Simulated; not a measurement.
## TiS2: the effect of functional

The system is TiS2.

```
Ti S
1.0
     3.36589    0.00000    0.00000
    -1.68294    2.91494    0.00000
     0.00000    0.00000    5.61803
Ti S
1 2
Direct
  0.00000 0.00000 0.00000
  0.66667 0.33333 0.75000
  0.33333 0.66667 0.25000
```

The cell isn't the ideal one: volume scaled by 0.96.

Alike in all runs:

- Program: an electronic-structure code
- Task: single point
- Potentials or basis: all-electron LAPW, scalar-relativistic
- Cutoff: 237 eV (chosen from the basis error)
- Basis error allowed: 0.002 eV/atom
- k mesh: 9 × 9 × 5
- Occupations: fermi-dirac, width 0.05 eV
- Spin: no spin polarisation

```csv
functional,gap on the mesh (eV),pressure (GPa),largest force (eV/Å)
LDA,?,?,?
PBEsol,none,0.4,0.19
r2SCAN,0.04,4.4,0.16
```

**Question.** What does the run with functional LDA give?

**Answer.** gap on the mesh none; pressure -2.5 GPa; largest force 0.03 eV/Å.

Caveats: an odd mesh through Γ misses points on the zone boundary, where band edges often lie (some runs).

A gap of «none» marks a metal or a gap under the smearing width.

Wall times with 3 atoms in the input: LDA single point, 12 s; PBEsol single point, 13 s; r2SCAN single point, 18 s. They ran on 2 threads of AMD EPYC 7R43 (Zen 3). This isn't a like-for-like benchmark. The hosts were shared, and the program was a development build.
